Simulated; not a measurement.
**Al₃Ni₂ as a strained film**

Method: DFT PBEsol, scalar-relativistic, plane waves, PAW. Settings: 420 eV cutoff, 12×12×8 k-mesh, Gaussian smearing of 0.10 eV, no spin polarisation.

Starting point, cell and atoms relaxed:

```yaml
crystal:
  lattice:
    - [4.00314, 0.00000, 0.00000]
    - [-2.00157, 3.46682, 0.00000]
    - [0.00000, 0.00000, 4.85946]
  atoms:
    - { symbol: Al, position: [0.00000, 0.00000, 0.00000] }
    - { symbol: Al, position: [0.33333, 0.66667, 0.64778] }
    - { symbol: Al, position: [0.66667, 0.33333, 0.35222] }
    - { symbol: Ni, position: [0.33333, 0.66667, 0.14557] }
    - { symbol: Ni, position: [0.66667, 0.33333, 0.85443] }
```

The a-b plane is strained alike in both directions, as on a substrate, while c and the atoms relax within the symmetry that the strain leaves. Stress is positive in compression; energies are free energies at the smearing used, per atom. In a metal the modulus and the response of c depend on the k mesh and the smearing, and in simple metals such as Al they can be off by tens of per cent.

| strain (%) | c (Å) | σ in plane (GPa) | ΔE (meV/atom) |
| --- | --- | --- | --- |
| -3.0 | 4.9332 | 10.81 | 26.40 |
| -2.0 | 4.9039 | 7.07 | 11.57 |
| -1.0 | 4.8800 | 3.43 | 2.84 |
| +0.0 | 4.8595 | -0.01 | 0.00 |
| +1.0 | 4.8411 | -3.19 | 2.75 |
| +2.0 | 4.8246 | -6.12 | 10.70 |
| +3.0 | 4.8095 | -8.80 | 23.50 |

Task: Get the biaxial modulus twice, from the stresses and from the energies of the innermost pair.

Result: From stress: M = −Δσ/Δε = (3.43 − (-3.19)) / 0.020 = 331 GPa. Two in-plane directions each store σε/2, so the energy density is Mε²: M = (mean ΔE)/(V ε²) = 2.79 meV / (13.488 Å³ × 0.010²) × 0.16022 GPa Å³/meV = 332 GPa. The two agree.

Task: How well does Mε², with M from the stresses, predict the outermost points?

Result: 25.1 meV predicted against 26.4 computed at -3.0 %; 25.1 meV predicted against 23.5 computed at +3.0 %. Compression costs more than stretching, the usual sign of bonds that stiffen as they shorten.

Task: How does c respond, and up to what thickness can a film with 1 % or 2 % misfit stay coherent on a thick substrate?

Result: c answers with ε_c = −0.40 ε. In an isotropic solid that ratio is 2ν/(1 − ν), so ν = r/(2 + r) = 0.17. A film of thickness h stores Mε²h per area, 33.1 mJ/m² per nm at 1 %. The Matthews–Blakeslee balance for pure edge misfit dislocations, h = b/(8πf(1 + ν)) × (ln(h/b) + 1), with b taken as the in-plane vector a = 4.00 Å, solved by iteration, gives 4.7 nm at f = 1 % and 1.6 nm at 2 %. This is an isotropic estimate in which the moduli cancel; the real Burgers vector, glide system, anisotropy and slow kinetics can shift it by a factor of a few, mostly upward.

Al₃Ni₂ is stiff in the plane, and c compensates only weakly: the cell loses volume under biaxial compression and gains it under tension. The strain therefore works largely against the equilibrium density rather than merely changing the cell's shape. Hybridisation between Ni d and Al sp states, typical of nickel aluminides, probably underlies this stiffness, since it adds a directional part to the metallic bonding.

The anharmonicity shows in c as well as in the energy. Each further step of tension shortens c by less, as expected when short-range repulsion increasingly opposes the contraction, while the in-plane stress also grows more slowly as the bonds lengthen.

The match between the two moduli shows that stresses and energies are consistent, but it is no independent test of the functional, as both derive from the same energy surface. At 2 % misfit the estimated coherent film is only a few c repeats thick, so surface and interface energies, absent from a bulk calculation, could matter as much as the stored elastic energy.

Wall times with 5 atoms in the input, where recorded: PBEsol single point, 11 s on one thread of Intel Xeon Platinum 8259CL (Skylake/Cascade Lake); PBEsol cell relaxation (6 runs), 26 to 33 s each on one thread of Intel Xeon 6975P-C (Granite Rapids). Launch command: `dft run input.yaml --threads 1 --pin off --max-ram 2560MiB --backend cpu --events-out ev --progress --plain --runs-dir out`. Each time covers all that its run computed. The hosts were shared, so the times are rough. The program was a development build.
